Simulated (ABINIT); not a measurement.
Write the native input for ABINIT 10.8.3 (patched build) that does the following.

```
Task                : single point
Functional          : r2SCAN
Potentials or basis : JTH PAW PBE v2.0
Cutoff              : 653 eV
k mesh              : 6 × 6 × 6
Occupations         : fermi-dirac, width 0.05 eV
Spin                : no spin polarisation
Fine-grid cutoff    : 1251.72 eV
```

PIr2:

```xyz
3
Lattice="0.0000 2.7675 2.7675 2.7675 0.0000 2.7675 2.7675 2.7675 0.0000" Properties=species:S:1:pos:R:3 pbc="T T T"
Ir    4.1513    4.1513    4.1513
Ir    1.3838    1.3838    1.3838
P     0.0000    0.0000    0.0000
```

These files were run (other wordings do the same):

run.abi

```
# Pseudopotentials
pp_dirpath "./"
pseudos "Ir.GGA_PBE-JTH.xml, P.GGA_PBE-JTH.xml"

# Structure
acell 3.9138360339 3.9138360339 3.9138360339 Angstrom
rprim
     0.0000000000     0.7071067812     0.7071067812
     0.7071067812     0.0000000000     0.7071067812
     0.7071067812     0.7071067812     0.0000000000
ntypat 2
znucl 77 15
natom 3
typat 1 1 2
xred
     0.7500000000     0.7500000000     0.7500000000
     0.2500000000     0.2500000000     0.2500000000
     0.0000000000     0.0000000000     0.0000000000

# Plane-wave basis
ecut 24.0
pawecutdg 46.0

# k points
kptopt 1
ngkpt 6 6 6
nshiftk 1
shiftk 0.0 0.0 0.0

# Exchange and correlation
ixc -497498
usekden 1
pawxcdev 0

# Bands and occupations
nband 22
occopt 3
tsmear 0.05 eV

# SCF cycle
nstep 100
tolvrs 1.0e-7

# Output
iomode 3
prtwf 0
prteig 0
prtebands 0
enunit 1
prtden 1
prtvha 1
prtvclmb 1
prtpot 1
```

Potentials or basis: JTH PAW PBE v2.0.

Launch:

```sh
$ abinit run.abi > log 2>&1
```

Results of the run:

- Pressure: 3.5 GPa
- Band gap on the k mesh: none (metal or under the smearing width)
- Valence electrons inside the program's atomic spheres: Ir 13.81; P 1.53

Caveat: the PAW data sets were made with another functional, which shifts forces and pressure a little.

Run time: 93 s on 1 thread of Arm Neoverse V1, on a shared host, peak memory 0.18 GiB.
